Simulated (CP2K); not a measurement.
Si:

```xyz
2
Lattice="3.6075 0.0000 0.0000 -2.6279 2.4715 0.0000 -0.4898 -1.2357 3.3536" Properties=species:S:1:pos:R:3 pbc="T T T"
Si    0.4898    1.2357    0.0000
Si   -1.3139    1.2357    1.6768
```

This isn't the form of Si at room conditions, which is diamond.

Base run:

* Program: CP2K 2026.2
* Functional: PBE
* Dispersion: rVV10
* Potentials or basis: POTENTIAL_UZH Si GTH-PBE-q4; TZVP-MOLOPT-PBE-GTH basis
* Density cutoff: 6123 eV
* k mesh: 11 × 11 × 11
* Occupations: fermi-dirac, width 0.05 eV
* Spin: no spin polarisation

Its results: band gap on the k mesh none (metal or under the smearing width); pressure 2.4 GPa.

Task: The run is repeated on the same cell with these changes: dispersion from rVV10 to D3(BJ). What comes out?

Result: Band gap on the k mesh none (metal or under the smearing width); pressure -1.9 GPa.

Caveats: the basis of atomic orbitals isn't converged, which shifts pressures, moduli and gaps; pairwise dispersion overbinds metals, which lowers pressure and volume.

Of two timed runs behind this (inputs of 2 atoms), the shorter took 53 s of wall time and the longer 54 s, on one thread of Arm Neoverse V1. For example: PBE+D3(BJ) single point, 54 s. Launch command: `OMP_NUM_THREADS=1 cp2k.psmp -i si_scf.inp -o si_scf.out`. The hosts were shared with other jobs, which can slow a run.
